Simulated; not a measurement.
Input and command of a calculation (plane waves; scalar-relativistic PAW potentials unless the input names others):

```yaml
crystal:
  lattice:
    - [0.0, 2.1646790454, 2.1646790454]
    - [2.1646790454, 0.0, 2.1646790454]
    - [2.1646790454, 2.1646790454, 0.0]
  atoms:
    - { symbol: Zr, position: [0.0, 0.0, 0.0] }
basis:
  ecutwfc: 30
kpoints:
  mp_grid: { grid: [16, 16, 16] }
hamiltonian:
  xc: pbe
scf:
  occupations: { method: gaussian, width: 0.1 }
  max_iter: 100
output:
  forces: true
  eigenvalues: true
  stress: true
```

```bash
dft run input.yaml --threads 1 --pin off --max-ram 1331MiB --backend cpu --events-out ev --progress --plain --runs-dir out
```

**Question.** What is wrong with this input?

**Answer.** The program refuses it, because of a cutoff far too low (basis.ecutwfc: 420 → 30). With the sound run's settings it is accepted.

Abridged log:
```
Error: inconsistent input (basis.ecutwfc, kpoints): the smallest per-k basis holds n_pw = 5 plane waves (k-point 63, counted from 0 among those solved) but the deck needs at least 7 band(s) per channel, and no run solves more bands than the smallest per-k basis has plane waves; raise basis.ecutwfc until the smallest per-k basis, which caps the automatic band count, holds at least 7 plane waves
```